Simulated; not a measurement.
## YbPd$_{3}$

```
Yb Pd
1.0
     4.04600    0.00000    0.00000
     0.00000    4.04600    0.00000
     0.00000    0.00000    4.04600
Yb Pd
1 3
Direct
  0.00000 0.00000 0.00000
  0.00000 0.50000 0.50000
  0.50000 0.00000 0.50000
  0.50000 0.50000 0.00000
```

Atom numbers follow the list: Yb1, Pd2, Pd3, Pd4.

The cell comes from COD entry 1522938, which wasn't checked; take it as a given geometry.

Spin polarisation is left out, and whether a magnetic state lies lower isn't shown here. Semilocal functionals without U also describe localised f shells poorly.

No spin–orbit coupling, which matters for the heavy atoms here.

All numbers are computed: DFT, PBE, all-electron LAPW, scalar-relativistic; DFT, PBE, PAW with the program's default frozen-core files, scalar-relativistic.

For LAPW: a Γ-centred 8×8×8 k mesh, Fermi–Dirac smearing of 0.08 eV, basis error target 0.5 meV/atom, no spin polarisation. PAW takes a cutoff of 420 eV at this cell. The runs share mesh, smearing and spin set-up. Values come from LAPW unless marked.

- Density of states at the Fermi level (0.2 eV bin): 4.54 states/eV per cell
- Volume per atom: 16.56 Å³

Give the computed value. Band gap.

None at this level of theory (metallic, semimetallic, or a small gap that the functional closes).

Give the computed value. Löwdin charges (with 0.52 e of the cell spilling out of the atomic basis, so their sizes and signs hang on that basis).

Yb1 -1.40, Pd2 0.64 e.

Give the computed value. Pressure at this cell.

7.30 GPa.

Predict this quantity. Bader charges (from the PAW run).

Yb1 +1.40, Pd2 -0.47 e.

Of two timed runs behind this (inputs of 4 atoms), the shorter took 23 s of wall time and the longer 2.6 min, on one thread (processor not recorded). The program was a development build.
